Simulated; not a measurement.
A plane-wave DFT run (scalar-relativistic PAW potentials unless the input names others): input and command.

```yaml
crystal:
  lattice:
    - [-4.2236285266, 4.2236285266, 3.5940463725]
    - [4.2236285266, -4.2236285266, 3.5940463725]
    - [4.2236285266, 4.2236285266, -3.5940463725]
  atoms:
    - { symbol: Tl, position: [0.25, 0.25, 0.0] }
    - { symbol: Tl, position: [0.75, 0.75, 0.0] }
    - { symbol: In, position: [0.735392509, 0.235392509, 0.5] }
    - { symbol: In, position: [0.264607491, 0.764607491, 0.5] }
    - { symbol: Te, position: [0.6796663401, 0.1796663401, 0.8593326803] }
    - { symbol: Te, position: [0.1892089387, 0.3107910613, 0.5] }
    - { symbol: Te, position: [0.3203336599, 0.8203336599, 0.1406673197] }
    - { symbol: Te, position: [0.8107910613, 0.6892089387, 0.5] }
basis:
  ecutwfc: 420
kpoints:
  mp_grid: { grid: [6, 6, 6] }
hamiltonian:
  xc: pbe
  dispersion: d3bj
scf:
  max_iter: 100
output:
  forces: true
  eigenvalues: true
  stress: true
```

```bash
dft run input.yaml --threads 2 --pin off --max-ram 5120MiB --backend cpu --events-out ev --progress --plain --runs-dir out
```

Q: What will the program do with this input?

A: The program refuses it, because of no occupation method (scf.occupations: {"method": "gaussian", "width": 0.03} → not typed). With the sound run's settings it is accepted.

Abridged log:
```
Error: YAML parse error: `scf.occupations.method` is required: fixed only where the cell keeps a band gap throughout the run, explicit beside scf.occupations.values (under evaluate: without them), else a smearing such as fermi_dirac (scf.occupations.width is optional; its entry in the input reference gives the default)
```